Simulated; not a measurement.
# EuFe2As2: the effect of starting spin order

EuFe2As2:

```
Eu As Fe
1.0
     0.00000    2.77730    6.02950
     2.74915    0.00000    6.02950
     2.74915    2.77730    0.00000
Eu As Fe
1 2 2
Direct
  0.00000 0.00000 0.00000
  0.63680 0.63680 0.36320
  0.36320 0.36320 0.63680
  0.25000 0.25000 0.25000
  0.75000 0.75000 0.75000
```

Alike in all runs:

* Program: an electronic-structure code
* Task: single point
* Functional: PBE
* Potentials or basis: built-in PAW
* Cutoff: 420 eV (not typed: the program's choice for these potentials)
* k mesh: 7 × 7 × 7
* Occupations: fermi-dirac, width 0.05 eV

```tsv
starting spin order	spin	starting moments	energy over the lowest run (meV/atom)	pressure (GPa)	largest force (eV/Å)	final net moment (μB)	final largest site moment (μB)
spin off	no spin polarisation	-	1429.4	-9.6	0.90	0.00	0.00
fm	collinear spin, ferromagnetic start	[7.0, 0.0, 0.0, 3.0, 3.0] μB	?	?	?	?	?
afm	collinear spin, antiferromagnetic start	[7.0, 0.0, 0.0, -3.0, 3.0] μB	0.0	-2.8	0.59	7.02	6.77
ferri	collinear spin, ferrimagnetic start	[7.0, 0.0, 0.0, -1.5, 3.0] μB	0.0	-2.8	0.59	7.02	6.77
random	collinear spin, random start	[-1.26, 0.0, 0.0, -0.24, -1.01] μB	0.0	-2.8	0.59	-7.02	6.77
```

What does the run with starting spin order fm give?

Energy over the lowest run 9.6 meV/atom; pressure -5.9 GPa; largest force 0.75 eV/Å; final net moment 8.41 μB; final largest site moment 6.77 μB.

Caveats: the starting moments weren't kept (some runs).

Timing: 5 timed runs behind this (PBE single point; inputs of 5 atoms) took 1.8 to 4 min of wall time each (median 3.4 min), on 2 threads of Arm Neoverse V1. Launch command: `dft run input.yaml --threads 2 --pin off --max-ram 5632MiB --backend cpu --events-out ev --progress --plain --runs-dir out`. The hosts were shared with other jobs. The program was a development build.
